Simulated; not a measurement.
The following input was run with an electronic-structure code.

```yaml
crystal:
  lattice:
    - [5.8508776697, 0.0, 0.0]
    - [-2.9254388348, 5.0670086964, 0.0]
    - [0.0, 0.0, 31.612111803]
  atoms:
    - { symbol: Cl, position: [0.6666676, 0.6769065528, 0.4553935531] }
    - { symbol: Cl, position: [0.3230934472, 0.9897610472, 0.4553935531] }
    - { symbol: Cl, position: [0.0102389528, 0.3333324, 0.4553935531] }
    - { symbol: Ti, position: [0.3333333333, 0.6666666667, 0.4999973832], spin: 0.83 }
    - { symbol: Ti, position: [0.0, 0.0, 0.5000026168], spin: 0.83 }
    - { symbol: Cl, position: [0.6666657333, 0.9897601139, 0.5446064469] }
    - { symbol: Cl, position: [0.0102398861, 0.6769056194, 0.5446064469] }
    - { symbol: Cl, position: [0.3230943806, 0.3333342667, 0.5446064469] }
  periodic: [true, true, false]
basis:
  ecutwfc: 420
kpoints:
  mp_grid: { grid: [6, 6, 1] }
  band_path:
    path:
      - [0, 0, 0]
      - [0.5, 0, 0]
      - [0.3333333333333, 0.3333333333333, 0]
      - [0, 0, 0]
    npoints: 8
hamiltonian:
  xc: pbe
  dispersion: d3bj
scf:
  occupations: { method: gaussian, width: 0.1 }
output:
  forces: true
  stress: true
  eigenvalues: true
  populations: true
  write_density: true
  write_potential: true
  elf: true
  volumetric_format: npy
magnetization:
  spin_polarized: true
relax:
  adjacent_minimum: "off"
  f_tol: 0.01
  max_steps: 40
```

Run as
```bash
dft run input.yaml --threads 4 --pin off --max-ram 10240MiB --backend cpu --events-out ev --progress --plain --runs-dir out
```

All numbers below come from DFT PBE+D3(BJ), scalar-relativistic, plane waves, PAW.

Part of what the program printed, abridged:

```
Warning: the atoms were moved onto the symmetric positions of the space group found under crystal.symmetry.tolerance 1.0e-5 (fractional; ...
Warning: output.stress: scf.convergence.dr2_threshold = 1e-7 eV (the SCF's general default) is looser than the 8e-10 eV advised for a printed stress (1e-10 eV for each atom of the cell: 8). ...
Pseudopotentials: kind: paw
Pseudopotential: Cl, paw, valence charge 7, recommended cutoff 420 eV (normal)
Pseudopotential: Ti, paw, valence charge 12, recommended cutoff 420 eV (normal)
Functional definition: PBE
Crystal: 8 atoms, lattice volume = 937.187 Å³
Basis set: ecut = 420 eV, 18273 PW (Γ), exchange–correlation on 80×80×432 points (8 copies of the dense FFT grid, shifted against one another)
Bands: 42, of which v1, the nominal top of the filled ones, is band 33 counted from 1 (32 counted from 0)
Symmetry: 12 space group operations
Space group: P-31m (ITA 162), of the structure as read, at distance tolerance 9.8e-5 Å
Magnetic group: BNS 162.73 (UNI 1303), of the structure as read, at distance tolerance 9.8e-5 Å
k-points: 7 of 36
Initial density: superposition of atomic densities (neutral atoms: chi_scale 0, normalization atom)
Starting moments: Σ|m| = 1.66 μB on 2 of 8 sites
Initial wavefunctions: pseudopotential atomic-orbital guess
Functional: x = pbe(κ = 0.804, μ = 0.21951497), c = pbe(β = 0.06672455)
SCF iter   1: F=—  HF=-11491.858151 eV  |F-HF|=—  |Δ(HF+E_count)|=         —  Δρ=9.00e-3 (↑8.59e-3 ↓9.00e-3) dr2=3.46e0  dr2_m=4.44e-2  M=1.968 μB ∫|m|=2.000 μB  β_m=0.30  ethr=3.10e-3  ⟨swp⟩=11.4  Hψ=3129  notcnv=0
Mixer restart at iter 1: flushing history
spin=Collinear: LDOS preconditioning applied to the charge; magnetization (m = ρ↑ − ρ↓) channel mixes plain (no charge-response kernel on spin).
SCF iter   2: F=—  HF=-11490.996757 eV  |F-HF|=—  |Δ(HF+E_count)|=   8.61e-1  Δρ=6.11e-3 (↑5.35e-3 ↓6.11e-3) dr2=1.42e0  dr2_m=2.71e-2  M=1.997 μB ∫|m|=2.043 μB  β_m=0.44  ethr=3.10e-3  ⟨swp⟩=2.5  Hψ=1053  notcnv=0  defer=35
SCF iter   3: F=—  HF=-11490.569181 eV  |F-HF|=—  |Δ(HF+E_count)|=   4.28e-1  Δρ=3.03e-3 (↑2.18e-3 ↓3.03e-3) dr2=3.04e-1  dr2_m=6.07e-3  M=2.000 μB ∫|m|=2.081 μB  β_m=0.63  ethr=2.15e-3  ⟨swp⟩=3.4  Hψ=1067  notcnv=0  defer=35
SCF iter   4: F=—  HF=-11490.524740 eV  |F-HF|=—  |Δ(HF+E_count)|=   4.44e-2  Δρ=7.52e-4 (↑7.52e-4 ↓5.65e-4) dr2=6.96e-3  dr2_m=1.13e-3  M=2.000 μB ∫|m|=2.130 μB  β_m=0.64  ethr=4.61e-4  ⟨swp⟩=2.6  Hψ=1198  notcnv=0  defer=34
SCF iter   5: F=—  HF=-11490.532106 eV  |F-HF|=—  |Δ(HF+E_count)|=         —  Δρ=3.43e-4 (↑3.43e-4 ↓1.91e-4) dr2=6.28e-4  dr2_m=3.85e-4  M=2.000 μB ∫|m|=2.141 μB  β_m=0.64  ethr=1.05e-5  ⟨swp⟩=3.1  Hψ=1325  notcnv=0  defer=34
SCF iter   6: F=—  HF=-11490.533151 eV  |F-HF|=—  |Δ(HF+E_count)|=   1.05e-3  Δρ=1.61e-4 (↑1.61e-4 ↓6.38e-5) dr2=1.14e-4  dr2_m=8.51e-5  M=2.000 μB ∫|m|=2.143 μB  β_m=0.79  ethr=9.51e-7  ⟨swp⟩=2.4  Hψ=1045  notcnv=0  defer=34
SCF iter   7: F=—  HF=-11490.533316 eV  |F-HF|=—  |Δ(HF+E_count)|=   1.64e-4  Δρ=8.50e-5 (↑8.50e-5 ↓3.66e-5) dr2=7.04e-5  dr2_m=1.70e-5  M=2.000 μB ∫|m|=2.144 μB  β_m=0.77  ethr=1.72e-7  ⟨swp⟩=2.9  Hψ=1277  notcnv=0  defer=34
SCF iter   8: F=—  HF=-11490.533329 eV  |F-HF|=—  |Δ(HF+E_count)|=   1.32e-5  Δρ=4.05e-5 (↑4.05e-5 ↓1.01e-5) dr2=6.53e-6  dr2_m=4.66e-6  M=2.000 μB ∫|m|=2.144 μB  β_m=0.89  ethr=1.07e-7  ⟨swp⟩=2.2  Hψ=1063  notcnv=0  defer=34
SCF iter   9: F=—  HF=-11490.533343 eV  |F-HF|=—  |Δ(HF+E_count)|=   1.46e-5  Δρ=1.24e-5 (↑1.24e-5 ↓5.28e-6) dr2=1.11e-6  dr2_m=3.34e-7  M=2.000 μB ∫|m|=2.145 μB  β_m=0.88  ethr=9.89e-9  ⟨swp⟩=2.9  Hψ=1314  notcnv=0  defer=34
SCF iter  10: F=-11490.533344 eV  HF=-11490.533344 eV  |F-HF|=7.60e-8  |Δ(HF+E_count)|=   8.98e-7  Δρ=2.98e-6 (↑2.98e-6 ↓1.57e-6) dr2=1.33e-7  dr2_m=1.46e-8  M=2.000 μB ∫|m|=2.145 μB  ethr=1.69e-9  ⟨swp⟩=21.4  Hψ=6241  notcnv=0
SCF 1 converged in 10 iterations: F = -11490.533344 eV  dr2 = 1.33e-7
relax step   1: F+E_penalty+E_count = -11490.53334429 eV  Δ(F+E_penalty+E_count) = +0.000e0 eV  max|allowed force component| = 2.596e-1 eV/Å  Δτ_max = 0.0000 Å  (10 SCF iters, dr2 threshold 2.50e-6 eV, accepted)
Initial density: handed on by an earlier stage of this run
Starting moments: Σ|m| = 1.66 μB on 2 of 8 sites; this step starts from the density that it was given
Initial wavefunctions: those handed on with the density
SCF iter   1: F=—  HF=-11490.559187 eV  |F-HF|=—  |Δ(HF+E_count)|=         —  Δρ=4.74e-4 (↑4.74e-4 ↓3.95e-4) dr2=6.52e-3  dr2_m=2.14e-4  M=2.000 μB ∫|m|=2.156 μB  β_m=0.65  ethr=8.21e-6  ⟨swp⟩=3.1  Hψ=2085  notcnv=0  defer=37
spin=Collinear: LDOS preconditioning applied to the charge; magnetization (m = ρ↑ − ρ↓) channel mixes plain (no charge-response kernel on spin).
SCF iter   2: F=—  HF=-11490.564271 eV  |F-HF|=—  |Δ(HF+E_count)|=   5.08e-3  Δρ=2.82e-4 (↑2.82e-4 ↓1.61e-4) dr2=1.07e-3  dr2_m=1.16e-4  M=2.000 μB ∫|m|=2.158 μB  β_m=0.45  ethr=8.21e-6  ⟨swp⟩=3.6  Hψ=1254  notcnv=0  defer=37
SCF iter   3: F=—  HF=-11490.564856 eV  |F-HF|=—  |Δ(HF+E_count)|=   5.85e-4  Δρ=2.02e-4 (↑2.02e-4 ↓1.00e-4) dr2=3.75e-4  dr2_m=6.62e-5  M=2.000 μB ∫|m|=2.158 μB  β_m=0.66  ethr=1.63e-6  ⟨swp⟩=2.5  Hψ=891  notcnv=0  defer=37
SCF iter   4: F=—  HF=-11490.565321 eV  |F-HF|=—  |Δ(HF+E_count)|=   4.65e-4  Δρ=9.09e-5 (↑9.09e-5 ↓3.89e-5) dr2=6.86e-5  dr2_m=1.77e-5  M=2.000 μB ∫|m|=2.157 μB  β_m=0.75  ethr=5.68e-7  ⟨swp⟩=3.1  Hψ=1340  notcnv=0  defer=37
SCF iter   5: F=—  HF=-11490.565447 eV  |F-HF|=—  |Δ(HF+E_count)|=   1.26e-4  Δρ=4.52e-5 (↑4.52e-5 ↓1.26e-5) dr2=1.19e-5  dr2_m=5.01e-6  M=2.000 μB ∫|m|=2.157 μB  β_m=0.86  ethr=1.04e-7  ⟨swp⟩=2.1  Hψ=1074  notcnv=0  defer=37
SCF iter   6: F=—  HF=-11490.565460 eV  |F-HF|=—  |Δ(HF+E_count)|=   1.36e-5  Δρ=2.53e-5 (↑2.53e-5 ↓1.15e-5) dr2=8.80e-6  dr2_m=1.41e-6  M=2.000 μB ∫|m|=2.157 μB  β_m=0.81  ethr=1.80e-8  ⟨swp⟩=3.1  Hψ=1329  notcnv=0  defer=37
SCF iter   7: F=-11490.565465 eV  HF=-11490.565464 eV  |F-HF|=1.23e-6  |Δ(HF+E_count)|=   3.72e-6  Δρ=8.79e-6 (↑8.79e-6 ↓4.60e-6) dr2=9.28e-7  dr2_m=1.76e-7  M=2.000 μB ∫|m|=2.157 μB  β_m=0.88  ethr=6.38e-9  ⟨swp⟩=20.8  Hψ=6736  notcnv=0
SCF iter   8: F=-11490.565466 eV  HF=-11490.565466 eV  |F-HF|=6.15e-9  |Δ(HF+E_count)|=   1.89e-6  Δρ=1.42e-6 (↑1.42e-6 ↓9.27e-7) dr2=7.15e-8  dr2_m=1.68e-9  M=2.000 μB ∫|m|=2.157 μB  ethr=1.41e-9  ⟨swp⟩=10.5  Hψ=5052  notcnv=0
SCF 2 converged in 8 iterations: F = -11490.565466 eV  dr2 = 7.15e-8
relax step   2: F+E_penalty+E_count = -11490.56546595 eV  Δ(F+E_penalty+E_count) = -3.212e-2 eV  max|allowed force component| = 1.710e-2 eV/Å  Δτ_max = 0.0371 Å  (8 SCF iters, dr2 threshold 4.21e-6 eV, accepted)
SCF iter   1: F=—  HF=-11490.565527 eV  |F-HF|=—  |Δ(HF+E_count)|=         —  Δρ=9.09e-5 (↑9.09e-5 ↓6.49e-5) dr2=1.38e-4  dr2_m=8.69e-6  M=2.000 μB ∫|m|=2.156 μB  β_m=0.65  ethr=3.84e-6  ⟨swp⟩=2.1  Hψ=1085  notcnv=0
spin=Collinear: LDOS preconditioning applied to the charge; magnetization (m = ρ↑ − ρ↓) channel mixes plain (no charge-response kernel on spin).
SCF iter   2: F=—  HF=-11490.565701 eV  |F-HF|=—  |Δ(HF+E_count)|=   1.74e-4  Δρ=4.29e-5 (↑4.29e-5 ↓2.33e-5) dr2=1.37e-5  dr2_m=3.48e-6  M=2.000 μB ∫|m|=2.156 μB  β_m=0.59  ethr=2.09e-7  ⟨swp⟩=3.6  Hψ=1394  notcnv=0
SCF iter   3: F=—  HF=-11490.565712 eV  |F-HF|=—  |Δ(HF+E_count)|=   1.03e-5  Δρ=2.25e-5 (↑2.25e-5 ↓7.76e-6) dr2=2.80e-6  dr2_m=1.37e-6  M=2.000 μB ∫|m|=2.156 μB  β_m=0.66  ethr=2.08e-8  ⟨swp⟩=2.6  Hψ=1174  notcnv=0
SCF iter   4: F=—  HF=-11490.565717 eV  |F-HF|=—  |Δ(HF+E_count)|=   5.00e-6  Δρ=1.31e-5 (↑1.31e-5 ↓3.44e-6) dr2=4.81e-7  dr2_m=4.89e-7  M=2.000 μB ∫|m|=2.156 μB  β_m=0.83  ethr=4.24e-9  ⟨swp⟩=2.6  Hψ=1158  notcnv=0
SCF iter   5: F=—  HF=-11490.565719 eV  |F-HF|=—  |Δ(HF+E_count)|=   2.28e-6  Δρ=3.79e-6 (↑3.79e-6 ↓1.75e-6) dr2=1.41e-7  dr2_m=3.34e-8  M=2.000 μB ∫|m|=2.156 μB  β_m=0.90  ethr=7.29e-10  ⟨swp⟩=2.6  Hψ=1188  notcnv=0
SCF iter   6: F=-11490.565719 eV  HF=-11490.565719 eV  |F-HF|=7.85e-8  |Δ(HF+E_count)|=   2.61e-7  Δρ=1.23e-6 (↑1.23e-6 ↓1.11e-6) dr2=5.70e-8  dr2_m=1.08e-9  M=2.000 μB ∫|m|=2.156 μB  ethr=1.52e-10  ⟨swp⟩=16.3  Hψ=6022  notcnv=0
SCF 3 converged in 6 iterations: F = -11490.565719 eV  dr2 = 5.70e-8
relax step   3: F+E_penalty+E_count = -11490.56571938 eV  Δ(F+E_penalty+E_count) = -2.534e-4 eV  max|allowed force component| = 5.302e-3 eV/Å  Δτ_max = 0.0073 Å  (6 SCF iters, accepted)
WARN: The input density's exchange-correlation potential varies sharply where the density is thin. Do not read a vacuum level from v_tot or v_xc, or from such a field of the output density. On a cell that repeats whose density bears no net charge and no dipole along the vacuum's axis use v_es (v_loc + v_h of the components); under efield.dipole_correction with no amplitude use v_es + v_field, which holds any external_charges[].barrier, or the levels of the report's work_function block, which leave it out; under a non-zero efield.amplitude the vacuum is tilted and has no level; on a cell that repeats and bears such a dipole with no correction it is tilted too, and efield.dipole_correction wit ...
SCF converged after 6 iterations
Magnetization: 2.0000 μB (34.0000 up, 32.0000 down)
Absolute magnetization: 2.1530 μB (∫|ρ↑−ρ↓|, with the PAW one-centre terms)
Spin contamination: 0.0136 ħ² per cell (⟨S²⟩ above its minimum at these occupations)
Per-site moments (μB) at R_I (Å): [(0.00242282, 0.99203507), (0.00242282, 0.99203507), (0.00242282, 0.99203507), (0.74587653, 0.99203507), (0.74587653, 0.99203507), (0.00242282, 0.99203507), (0.00242282, 0.99203507), (0.00242282, 0.99203507)]
Free energy (F): -11490.565719 eV
Harris-Foulkes:  -11490.565719 eV  (|F-HF|=7.85e-8)
Internal energy: -11490.535311 eV  (E = F + TS)
E sigma→0 (E₀):  -11490.550515 eV
Entropy (-TS):   -0.030409 eV (-3.801 meV/atom)
Fermi energy:    -5.196613 eV
--- Per-component energies (eV) ---
  E_band       = -1332.539432
  E_kinetic    = 1510.757016
  E_local      = -89753.528357  (includes V_loc(G=0)·N_el)
  E_nonlocal   = 186.609696
  E_hartree    = 44010.194567
  E_xc         = -837.917425
  E_vxc        = -976.364394  (∫ρ·V_xc dr)
  E_paw        = -6049.602070  (= ΣΔE_a)
  E_vpaw       = -320.387898  (= ΣTr[D̂ρ^β])
  E_aug_tail   = 0.000805  (compensation charges beyond the density's cutoff)
  E_ewald      = 39444.481012
  E_disp       = -1.530553  (pairwise vdW)
  E_smearing   = -0.030409  (= −TS)
--- Forces (eV/Å), atoms counted from 1 ---
  atom   1  Cl     0.00180862    -0.00313262     0.00530205
  atom   2  Cl     0.00180862     0.00313262     0.00530205
  atom   3  Cl    -0.00361724     0.00000000     0.00530205
  atom   4  Ti     0.00000000     0.00000000     0.00000000
  atom   5  Ti     0.00000000     0.00000000     0.00000000
  atom   6  Cl    -0.00180862     0.00313262    -0.00530205
  atom   7  Cl    -0.00180862    -0.00313262    -0.00530205
  atom   8  Cl     0.00361724     0.00000000    -0.00530205
--- 2D stress c σ (N/m, compression-positive) ---
        0.950014       0.000000       0.000000
        0.000000       0.950014       0.000000
        0.000000       0.000000       0.000000
  P = ½ c Tr σ = 0.9500 N/m
--- Band table (eV; the first three rows and the last of 14) ---
  k-point 0 ↑: bands = ["-63.6304", "-63.6201", "-39.9450", "-39.9450", "-39.8779", "-39.8779", "-39.8539", "-39.8292", "-21.8707", "-21.2035", "-20.8767", "-20.8767", "-20.7995", "-20.7995", "-11.0780", "-11.0187", "-10.6031", "-10.6031", "-10.4778", "-10.4778", "-9.9543", "-9.8663", "-9.7198", "-9.7198", "-9.4967", "-9.4967", "-9.2286", "-8.6579", "-8.1132", "-8.1132", "-7.6643", "-7.6643", "-5.1421", "-5.1421", "-5.0905", "-4.8489", "-4.6902", "-4.6902", "-3.0930", "-3.0930", "-2.9068", "-2.9068"]
  k-point 1 ↑: bands = ["-63.6298", "-63.6207", "-39.9466", "-39.9418", "-39.8813", "-39.8765", "-39.8524", "-39.8306", "-21.8027", "-21.1772", "-20.9072", "-20.8862", "-20.8574", "-20.8190", "-11.1808", "-11.0341", "-10.6969", "-10.6012", "-10.5358", "-10.1761", "-9.9640", "-9.8508", "-9.7414", "-9.5813", "-9.4499", "-9.3171", "-9.0930", "-8.5938", "-8.1803", "-8.1719", "-8.0593", "-7.7695", "-5.2296", "-5.1346", "-5.1102", "-4.7317", "-4.7090", "-4.6642", "-3.2193", "-3.1760", "-2.8512", "-2.8415"]
  k-point 2 ↑: bands = ["-63.6282", "-63.6223", "-39.9495", "-39.9339", "-39.8894", "-39.8737", "-39.8485", "-39.8343", "-21.6180", "-21.1072", "-21.0567", "-20.9343", "-20.9217", "-20.8594", "-11.3704", "-10.8919", "-10.6560", "-10.5847", "-10.5443", "-10.0934", "-9.9569", "-9.7342", "-9.7341", "-9.5711", "-9.1334", "-8.9370", "-8.8714", "-8.8353", "-8.6199", "-8.2455", "-8.2139", "-7.9143", "-5.4039", "-5.3149", "-5.0712", "-4.7591", "-4.6222", "-4.5232", "-3.2802", "-3.2130", "-2.8648", "-2.7855"]
  k-point 6 ↓: bands = ["-62.7932", "-62.7932", "-39.1601", "-39.1162", "-39.1162", "-39.0718", "-38.9416", "-38.9416", "-21.2634", "-21.2634", "-21.0710", "-20.9768", "-20.9433", "-20.9433", "-10.8275", "-10.8275", "-10.6412", "-10.4311", "-10.4311", "-10.1439", "-9.9822", "-9.9822", "-9.6363", "-9.5704", "-8.9665", "-8.9665", "-8.6592", "-8.4917", "-8.3049", "-8.3049", "-8.0748", "-8.0748", "-4.6189", "-4.6189", "-4.5339", "-3.7898", "-3.5321", "-3.5321", "-2.6857", "-2.6481", "-2.6481", "-2.5679"]
--- Relaxed structure (3 steps of the walk, 3 accepted, 0 SCFs on fresh bases) ---
  F+E_penalty+E_count = -11490.56571938 eV   max|allowed force component| = 5.302e-3 eV/Å
  cell:  # Å, volume = 937.1868 Å³
    - [5.85087766, 0.0, 0.0]
    - [-2.92543883, 5.06700869, 0.0]
    - [0.0, 0.0, 31.612111803]
  atoms:
    - { symbol: Cl, position: [0.66666666, 0.67219622, 0.45479499] }
    - { symbol: Cl, position: [0.32780377, 0.99447044, 0.45479499] }
    - { symbol: Cl, position: [0.00552955, 0.33333333, 0.45479499] }
    - { symbol: Ti, position: [0.33333333, 0.66666666, 0.5] }
    - { symbol: Ti, position: [0.0, 0.0, 0.5] }
    - { symbol: Cl, position: [0.66666666, 0.99447044, 0.54520500] }
    - { symbol: Cl, position: [0.00552955, 0.67219622, 0.54520500] }
    - { symbol: Cl, position: [0.32780377, 0.33333333, 0.54520500] }
--- Löwdin populations: 8 sites ---
  site symbol q [e]    m [muB]
     0     Cl      7.2578    -0.0021
     1     Cl      7.2578    -0.0021
     2     Cl      7.2578    -0.0021
     3     Ti     11.0736     0.9836
     4     Ti     11.0736     0.9836
     5     Cl      7.2578    -0.0021
     6     Cl      7.2578    -0.0021
     7     Cl      7.2578    -0.0021
  spilling = 0.004637 (of n_electrons = 66.000000)
```

The relaxation met its thresholds.

Time: 57 s on 4 threads of Intel(R) Xeon(R) Platinum 8124M CPU @ 3.00GHz (Skylake/Cascade Lake) (shared host), peak memory 1.9 GiB.